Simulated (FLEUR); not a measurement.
# TaAl3 (I4/mmm) in FLEUR: a series of runs, part 2 of 2

FLEUR MaX-R8.1 (later development tree). Earlier steps stand in the parts before.

### Step 5. Equation of state, r2SCAN, 15.75 Å³/atom

Changes to inp.xml since step 4:

```diff
@@ -27,3 +27,3 @@
       <xi:include xmlns:xi="http://www.w3.org/2001/XInclude" href="sym.xml"> </xi:include>
-      <bulkLattice scale="0.9864848297">
+      <bulkLattice scale="1.0000000000">
          <bravaisMatrix>
```

Started as:

```
$ inpgen -f crystal.txt -profile fastHighL
$ # inp.xml edited to the form shown
$ fleur_MPI
```

Wall time 18 min (1 thread of Arm Neoverse V2, shared host); peak memory 0.18 GiB.

It converged, with:

| Property | Result |
| --- | --- |
| Free energy | -445006.3066 eV |
| Band gap on the k mesh | none (metal or under the smearing width) |
| Valence electrons inside the program's atomic spheres | Ta 25.32; Al 8.77, 8.79 (radii Ta 2.64, Al 1.92 bohr) |

Caveat: the meta-GGA is that of a development version, with a GGA for the radial functions and cores and without core tails.

### Step 6. Equation of state, r2SCAN, 16.38 Å³/atom (volume scaled by 1.04)

Changes to inp.xml since step 5:

```diff
@@ -27,3 +27,3 @@
       <xi:include xmlns:xi="http://www.w3.org/2001/XInclude" href="sym.xml"> </xi:include>
-      <bulkLattice scale="1.0000000000">
+      <bulkLattice scale="1.0131594038">
          <bravaisMatrix>
```

Potentials or basis: all-electron, FLAPW.

Started as:

```
$ inpgen -f crystal.txt -profile fastHighL
$ # inp.xml edited to the form shown
$ fleur_MPI
```

It took 20 min on 1 thread of Arm Neoverse V2, shared host; peak memory 0.18 GiB.

It converged, with:

```yaml
Free_energy: -445006.2500 eV
Band_gap_on_the_k_mesh: none (metal or under the smearing width)
Valence_electrons_inside_the_program's_atomic_spheres: Ta 25.24; Al 8.74, 8.77 (radii Ta 2.64, Al 1.92 bohr)
```

Caveat: the meta-GGA is that of a development version, with a GGA for the radial functions and cores and without core tails.

### Step 7. Equation of state, r2SCAN, 16.70 Å³/atom (volume scaled by 1.06)

Changes to inp.xml since step 6:

```diff
@@ -27,3 +27,3 @@
       <xi:include xmlns:xi="http://www.w3.org/2001/XInclude" href="sym.xml"> </xi:include>
-      <bulkLattice scale="1.0131594038">
+      <bulkLattice scale="1.0196128224">
          <bravaisMatrix>
```

Started as:

```
$ inpgen -f crystal.txt -profile fastHighL
$ # inp.xml edited to the form shown
$ fleur_MPI
```

Wall time 19 min (1 thread of Arm Neoverse V2, shared host); peak memory 0.18 GiB.

The run converged. Its results:

```
Free energy                                           : -445006.1942 eV
Band gap on the k mesh                                : none (metal or under the smearing width)
Valence electrons inside the program's atomic spheres : Ta 25.20; Al 8.73, 8.76 (radii Ta 2.64, Al 1.92 bohr)
```

Caveat: the meta-GGA is that of a development version, with a GGA for the radial functions and cores and without core tails.

### Step 8. Equation of state, r2SCAN

This step only gathers the single runs of the series.

What came out:

- Equilibrium volume: 15.64 Å³/atom
- Bulk modulus at fixed shape and positions: 142 GPa

Energy against volume, from the lowest point:
```csv
volume (Å³/atom),energy (meV/atom)
14.806,21.01
15.121,7.60
15.751,0.00
16.381,14.15
16.696,28.12
```

Caveat: the meta-GGA is that of a development version, with a GGA for the radial functions and cores and without core tails; the cell was scaled at fixed shape and fractional positions, which overstates the stiffness of a crystal with free parameters, most of all of layers and chains.
